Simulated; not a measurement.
HoTe, 2 atoms in the cell. The typed cell holds 2 atoms: a = 4.306 Å, b = 4.306 Å, c = 4.306 Å, α = 60.00°, β = 60.00°, γ = 60.00°.  The cell isn't the ideal one: atoms moved at random, drawn with an rms of 0.05 Å.

- Program: an electronic-structure code
- Task: single point
- Functional: PBE
- Potentials or basis: built-in PAW
- Cutoff: 420 eV (not typed: the program's choice for these potentials)
- k mesh: 8 × 8 × 8
- Occupations: fermi-dirac, width 0.05 eV
- Spin: collinear spin, ferromagnetic start
- Starting moments: [4.0, 0.0] μB

Potentials or basis: built-in PAW.

Command:

```console
$ dft run input.yaml --threads 2 --pin off --max-ram 5120MiB --backend cpu --events-out ev --progress --plain --runs-dir out
```

Hardware: 2 threads of Arm Neoverse V2, with other jobs on the host.

Estimate the wall time of this run.

It took 2.1 min on 2 threads of Arm Neoverse V2, with other jobs on the host, peak memory 0.85 GiB. Counts: scf iterations 26, plane waves 1067, k points 260, bands 25.
